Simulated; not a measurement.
TaW: a fit and a missing row

TaW, Cmmm, a = 3.242 Å, b = 4.615 Å, c = 4.551 Å. The structure is a Materials Project entry; whether it is the stable form wasn't checked. The program: PBE, PAW, 420 eV, Γ-centred 16×16×10 mesh on 2 atoms, Gaussian smearing 0.10 eV; no spin polarisation. Shape and atoms are relaxed at each volume; pressure is positive in compression.

```
V (Å³/atom) P (GPa)
     14.978    40.35
     15.489    27.84
     16.000    17.12
     16.510     7.91
     17.021     0.00
     17.531    -6.79
     18.042        ?
     18.723   -19.16
```

Take V0 = 17.021 Å³/atom, fit the third-order Birch–Murnaghan form to the other rows, and predict the missing pressure.

With the Eulerian strain f = ½[(V0/V)^(2/3) − 1] and y = P/[3f(1 + 2f)^(5/2)], the form is the line y = B0 + 1.5 B0 (B0′ − 4) f. Rows (f, y): 0.04449, 244.3; 0.03245, 244.4; 0.02105, 244.5; 0.01026, 244.3; -0.00974, 244.1; -0.03078, 243.2. Means f = 0.01129, y = 244.13; Σ(Δf)² = 0.003858, ΣΔfΔy = 0.05455; the slope is their ratio. y = 244.0 + 14.14 f GPa, so B0 = 244.0 GPa and B0′ = 4 + 2 × (14.14)/(3 × 244.0) = 4.04. At V = 18.042, f = -0.01905, y = 243.73 and P = -12.64 GPa. The run gave -12.63 GPa, so the fit is 0.01 GPa too low, within the rms miss on the fitted rows (0.03 GPa).

Spin–orbit coupling is left out, which can shift energies with elements as heavy as these.

Wall time of the runs with 2 atoms in the input, where recorded: PBE fixed-volume relaxation (7 runs), 34 to 45 s each on one thread (processor not recorded); PBE cell relaxation, 2.5 min on one thread of Arm Neoverse N1. Each time covers all that its run computed. Some hosts were shared with other jobs. The program was a development build.
